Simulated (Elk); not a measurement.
# Zn in Elk: single point with PBE

Aim: the single point of Zn with PBE.

Everything below comes from runs of Elk 11.2.3 (patched build). Logs are shortened: lines on timing, memory, paths and dates and some standing lists are left out, and cuts for length are marked.

**1. The cell of the first run**

The cell holds a slab with vacuum, 5 atoms: a = 2.779 Å, b = 2.779 Å, c = 24.075 Å, α = 90.00°, β = 90.00°, γ = 120.00°.

**2. Single point, PBE (the (1 1 1) slab of Zn, cut from the database cell, not relaxed)**

elk.in

```
tasks
  0
  33
  43
  53

xctype
  20

rgkmax
  8.0

gmaxvr
  14.0

lmaxapw
  9

lmaxo
  8

nrmtscf
  1.5

nempty
  8

epspot
  1e-06

epsengy
  1e-05

maxscl
  120

stype
  3

swidth
  0.001837466

tforce
  .true.

plot3d
  0 0 0
  1 0 0
  0 1 0
  0 0 1
  10 10 86

tshift
  .false.

sppath
  './'

avec
  5.25081732353 0.00000000000 0.00000000000
  -2.62540866176 4.54734119281 0.00000000000
  0.00000000000 0.00000000000 45.49498943633

atoms
  1
  'Zn.in'
  5
  0.6666666667 0.3333333333 0.3115276234   0.000 0.000 0.000
  0.3333333333 0.6666666667 0.4057638117   0.000 0.000 0.000
  0.0000000000 0.0000000000 0.5000000000   0.000 0.000 0.000
  0.6666666667 0.3333333333 0.5942361883   0.000 0.000 0.000
  0.3333333333 0.6666666667 0.6884723766   0.000 0.000 0.000

ngridk
  8 8 1
```

Zn.in

```
 'Zn'                                       : spsymb
 'zinc'                                     : spname
  -30.0000                                  : spzn
   119233.3130                              : spmass
  0.365148E-06    2.4000    37.9880    500    : rminsp, rmt, rmaxsp, nrmt
  10                                        : nstsp
   1   0   1   2.00000  T                   : nsp, lsp, ksp, occsp, spcore
   2   0   1   2.00000  T
   2   1   1   2.00000  T
   2   1   2   4.00000  T
   3   0   1   2.00000  T
   3   1   1   2.00000  F
   3   1   2   4.00000  F
   3   2   2   4.00000  F
   3   2   3   6.00000  F
   4   0   1   2.00000  F
   1                                        : apword
    0.1500   0  F                           : apwe0, apwdm, apwve
   0                                        : nlx
   5                                        : nlorb
   0   2                                    : lorbl, lorbord
    0.1500   0  F                           : lorbe0, lorbdm, lorbve
    0.1500   1  F
   1   2                                    : lorbl, lorbord
    0.1500   0  F                           : lorbe0, lorbdm, lorbve
    0.1500   1  F
   2   2                                    : lorbl, lorbord
    0.1500   0  F                           : lorbe0, lorbdm, lorbve
    0.1500   1  F
   1   2                                    : lorbl, lorbord
    0.1500   0  F                           : lorbe0, lorbdm, lorbve
   -3.0221   0  T
   2   2                                    : lorbl, lorbord
    0.1500   0  F                           : lorbe0, lorbdm, lorbve
   -0.3778   0  T
```

Potentials or basis: APW+lo.

Launch:

```
$ OMP_NUM_THREADS=8 elk
```

INFO.OUT:

```text
┌─────────────────────────┐
│ Elk code version 11.2.3 │
└─────────────────────────┘

All units are atomic (Hartree, Bohr, etc.)

┌─────────────────────────────────────────────────┐
│ Ground-state run starting from atomic densities │
└─────────────────────────────────────────────────┘

Lattice vectors :
   5.250817324       0.000000000       0.000000000
  -2.625408662       4.547341193       0.000000000
   0.000000000       0.000000000       45.49498944

Reciprocal lattice vectors :
   1.196610912      0.6908636323      -0.000000000
   0.000000000       1.381727265       0.000000000
   0.000000000      -0.000000000      0.1381071935

Unit cell volume      :    1086.295596
Brillouin zone volume :   0.2283450419

Muffin-tin inner radius fraction :   0.1000000000E-01

Nuclei treated as point charges

Species : 1 (Zn)
 parameters loaded from : Zn.in
 name : zinc
 nuclear charge    :   -30.00000000
 electronic charge :    30.00000000
 atomic mass :    119233.3130
 muffin-tin radius :    2.400000000
 number of radial points in muffin-tin :    749
 inner part over the whole radius :   0.9979077477E-02
 number on inner part of muffin-tin    :    535
 approximate nuclear radius :   0.7484757725E-04
 number of mesh points to nuclear radius :    267
 atomic positions (lattice), magnetic fields (Cartesian) :
  1 :  -0.33333333  0.33333333  0.31152762    0.00000000  0.00000000  0.00000000
  2 :   0.33333333 -0.33333333  0.40576381    0.00000000  0.00000000  0.00000000
  3 :   0.00000000  0.00000000  0.50000000    0.00000000  0.00000000  0.00000000
  4 :  -0.33333333  0.33333333 -0.40576381    0.00000000  0.00000000  0.00000000
  5 :   0.33333333 -0.33333333 -0.31152762    0.00000000  0.00000000  0.00000000

Total number of atoms per unit cell :    5
Total muffin-tin volume :    289.5291790
 ratio of muffin-tin to unit cell volume :   0.2665289079

Spin treatment :
 spin-unpolarised

Number of Bravais lattice symmetries :   24
Number of crystal symmetries         :   12
Crystal has inversion symmetry
Real symmetric eigensolver will be used

k-point grid :      8     8     1
k-point offset :    0.000000000       0.000000000       0.000000000
k-point set is reduced with full crystal symmetry group
Total number of k-points :       10

Muffin-tin radius times maximum |G+k| :    8.000000000
 using average radius
Maximum |G+k| for APW functions       :    3.333333333
Maximum (1/2)|G+k|²                   :    5.555555556
Maximum |G| for potential and density :    14.00000000
Constant for pseudocharge density :    8
 order of it for each species :   15
 order of it for pair densities of each species (exact exchange by exxq0 0: 17) :   13
Radial integration step length :    1

G-vector grid sizes :     24    24   210
Number of G-vectors :    50345

Maximum angular momentum used for
 APW functions            :    9
 outer part of muffin-tin :    8
 inner part of muffin-tin :    2

Total nuclear charge    :   -150.0000000
Total core charge       :    60.00000000
Total valence charge    :    90.00000000
Total excess charge     :    0.000000000
Total electronic charge :    150.0000000

Effective Wigner radius, rₛ :    1.200206709

Number of empty states         :     40
Total number of valence states :     86
Total number of core states    :     60

Third-order local-orbitals added for an l without core states : T
Total number of local-orbitals :    110

Exchange-correlation functional :     20     0     0
 Perdew-Burke-Ernzerhof, Phys. Rev. Lett. 77, 3865 (1996)
 gradient requirement :    1
 generalised gradient approximation (GGA)
[... 18 lines left out ...]

Energies :
 Fermi                       :    -0.34192357303470E-01
 sum of occupied eigenvalues :     -5176.2819669666
 electron kinetic            :      9135.1323420822
 core electron kinetic       :      8078.9922925660
 Coulomb                     :     -17758.751225597
 Coulomb potential           :     -13854.974639162
 nuclear-nuclear             :      5113.2050985124
 electron-nuclear            :     -31908.676222011
 Madelung                    :     -10831.263906016
 xc potential                :     -456.43966988658
 exchange                    :     -350.16194090320
 correlation                 :     -7.2423510984357
 electron entropic           :    -0.37042456299859E-03
 total energy                :     -8981.0235459412

Density of states at Fermi energy :    34.28787632
 (states/Hartree/unit cell)

Estimated indirect band gap :   0.5023584739E-02
 from k-point 6 to k-point 4
Estimated direct band gap   :   0.2474194377E-01
 at k-point 8

Charges :
 core                        :    60.00000000
 valence                     :    90.00000000
 interstitial                :    5.833510459
 muffin-tins (core leakage)
  species : 1 (Zn)
   atom 1                    :    28.77710549     (  0.8255782271E-04)
   atom 2                    :    28.87319986     (  0.8360537473E-04)
   atom 3                    :    28.86587884     (  0.8360845764E-04)
   atom 4                    :    28.87319986     (  0.8360537473E-04)
   atom 5                    :    28.77710549     (  0.8255782271E-04)
 total in muffin-tins        :    144.1664895
 total calculated charge     :    149.9991141
 total charge                :    150.0000000
 error                       :   0.8859160194E-03

┌─────────────────┐
│ Loop number : 2 │
└─────────────────┘

Energies :
 Fermi                       :    -0.33647243257352E-01
 sum of occupied eigenvalues :     -5176.3493295788
 electron kinetic            :      9135.4932051444
 core electron kinetic       :      8078.9583606531
 Coulomb                     :     -17759.103177434
 Coulomb potential           :     -13855.171628129
 nuclear-nuclear             :      5113.2050985124
 electron-nuclear            :     -31909.178831308
 Madelung                    :     -10831.517363370
 xc potential                :     -456.67090659373
 exchange                    :     -350.19148232501
 correlation                 :     -7.2425720692230
 electron entropic           :    -0.37048196534174E-03
 total energy                :     -8981.0443971661

Density of states at Fermi energy :    34.22512251
 (states/Hartree/unit cell)

Estimated indirect band gap :   0.5069399112E-02
 from k-point 6 to k-point 4
Estimated direct band gap   :   0.2461109875E-01
 at k-point 8

Charges :
 core                        :    60.00000000
 valence                     :    90.00000000
 interstitial                :    5.827186928
 muffin-tins (core leakage)
  species : 1 (Zn)
   atom 1                    :    28.77944871     (  0.8245953813E-04)
   atom 2                    :    28.87395543     (  0.8348826279E-04)
   atom 3                    :    28.86600480     (  0.8348990546E-04)
   atom 4                    :    28.87395543     (  0.8348826279E-04)
   atom 5                    :    28.77944871     (  0.8245953813E-04)
 total in muffin-tins        :    144.1728131
 total calculated charge     :    149.9991155
 total charge                :    150.0000000
 error                       :   0.8845390534E-03

RMS change in Kohn-Sham potential (target) :   0.1533404577     (  0.1000000000E-05)
Absolute change in total energy (target)   :   0.2085122487E-01 (  0.1000000000E-04)

[... 17 loops left out; their totals and residuals stand in TOTENERGY.OUT and RMSDVS.OUT ...]

┌──────────────────┐
│ Loop number : 20 │
└──────────────────┘

Energies :
 Fermi                       :     0.19225259332150E-01
 sum of occupied eigenvalues :     -5172.9378533327
 electron kinetic            :      9144.8725536050
 core electron kinetic       :      8078.3101798636
 Coulomb                     :     -17767.164491162
 Coulomb potential           :     -13852.075699703
 nuclear-nuclear             :      5113.2050985124
 electron-nuclear            :     -31928.205006391
 Madelung                    :     -10841.126641310
 xc potential                :     -465.73470723441
 exchange                    :     -351.01410554130
 correlation                 :     -7.2474320449372
 electron entropic           :    -0.38224876794433E-03
 total energy                :     -8980.5538573915

Density of states at Fermi energy :    35.31700863
 (states/Hartree/unit cell)

Estimated indirect band gap :   0.4816176655E-02
 from k-point 6 to k-point 4
Estimated direct band gap   :   0.2361088825E-01
 at k-point 8

Charges :
 core                        :    60.00000000
 valence                     :    90.00000000
 interstitial                :    5.555245592
 muffin-tins (core leakage)
  species : 1 (Zn)
   atom 1                    :    28.83827777     (  0.7933659780E-04)
   atom 2                    :    28.92422006     (  0.7972938484E-04)
   atom 3                    :    28.91975873     (  0.7971527650E-04)
   atom 4                    :    28.92422006     (  0.7972938484E-04)
   atom 5                    :    28.83827777     (  0.7933659780E-04)
 total in muffin-tins        :    144.4447544
 total calculated charge     :    149.9991610
 total charge                :    150.0000000
 error                       :   0.8389776641E-03

RMS change in Kohn-Sham potential (target) :   0.2705503606E-07 (  0.1000000000E-05)
Absolute change in total energy (target)   :   0.4320554581E-06 (  0.1000000000E-04)

Convergence targets achieved

┌──────────────────┐
│ Loop number : 21 │
└──────────────────┘

Energies :
 Fermi                       :     0.19225260314395E-01
 sum of occupied eigenvalues :     -5172.9378533433
 electron kinetic            :      9144.8725533983
 core electron kinetic       :      8078.3101796986
 Coulomb                     :     -17767.164491667
 Coulomb potential           :     -13852.075694870
 nuclear-nuclear             :      5113.2050985124
 electron-nuclear            :     -31928.205012227
 Madelung                    :     -10841.126644231
 xc potential                :     -465.73471187144
 exchange                    :     -351.01410554581
 correlation                 :     -7.2474320450742
 electron entropic           :    -0.38224874853344E-03
 total energy                :     -8980.5538581079

Density of states at Fermi energy :    35.31700828
 (states/Hartree/unit cell)

Estimated indirect band gap :   0.4816176064E-02
 from k-point 6 to k-point 4
Estimated direct band gap   :   0.2361089036E-01
 at k-point 8

Charges :
 core                        :    60.00000000
 valence                     :    90.00000000
 interstitial                :    5.555245594
 muffin-tins (core leakage)
  species : 1 (Zn)
   atom 1                    :    28.83827775     (  0.7933659795E-04)
   atom 2                    :    28.92422007     (  0.7972938422E-04)
   atom 3                    :    28.91975875     (  0.7971527674E-04)
   atom 4                    :    28.92422007     (  0.7972938422E-04)
   atom 5                    :    28.83827775     (  0.7933659795E-04)
 total in muffin-tins        :    144.4447544
 total calculated charge     :    149.9991610
 total charge                :    150.0000000
 error                       :   0.8389776644E-03

┌──────────────────────────────┐
│ Self-consistent loop stopped │
└──────────────────────────────┘

Warning : the occupied levels lie far from the species files' linearisation energy :   0.3695566185

Wrote STATE.OUT

Warning : forces can be off the total's slope at a low rgkmax or by a GGA

Forces :
 species :    1 (Zn)
  atom :    1
   Hellmann-Feynman          :     0.00000000    0.00000000    0.10791702
   IBS                       :    -0.00000000   -0.00000000   -0.11174348
   total force               :     0.00000000   -0.00000000   -0.00382646
   total magnitude           :     0.00382646
  atom :    2
   Hellmann-Feynman          :     0.00000000   -0.00000000    0.06440165
   IBS                       :    -0.00000000    0.00000000   -0.05934134
   total force               :     0.00000000   -0.00000000    0.00506030
   total magnitude           :     0.00506030
  atom :    3
   Hellmann-Feynman          :    -0.00000000    0.00000000    0.00000000
   IBS                       :     0.00000000   -0.00000000   -0.00000000
   total force               :    -0.00000000   -0.00000000    0.00000000
   total magnitude           :     0.00000000
  atom :    4
   Hellmann-Feynman          :     0.00000000    0.00000000   -0.06440165
   IBS                       :    -0.00000000    0.00000000    0.05934134
   total force               :    -0.00000000    0.00000000   -0.00506030
   total magnitude           :     0.00506030
  atom :    5
   Hellmann-Feynman          :     0.00000000    0.00000000   -0.10791702
   IBS                       :    -0.00000000   -0.00000000    0.11174348
   total force               :     0.00000000   -0.00000000    0.00382646
   total magnitude           :     0.00382646
```

Wall time 59 s (8 threads of Arm Neoverse N1, shared host); peak memory 0.57 GiB.

Results:

- Free energy: -244373.3197 eV
- Largest force: 0.260 eV/Å
- Band gap on the k mesh: none (metal or under the smearing width)
- Work function: 4.48 eV
- Density of states at the Fermi level: 1.30 states/eV per cell

Forces on the atoms (eV/Å):
```
Zn   0.000  0.000 -0.197
Zn   0.000  0.000  0.260
Zn   0.000  0.000  0.000
Zn   0.000  0.000 -0.260
Zn   0.000  0.000  0.197
```

Caveat: levels beside a vacuum are less certain in this program; with lmaxo under 10 this program's forces and energies of distorted or low-symmetry cells aren't converged; forces at this basis size can be off by some per cent; total energies stand somewhat high, since the linearisation energies lie far from the occupied levels.
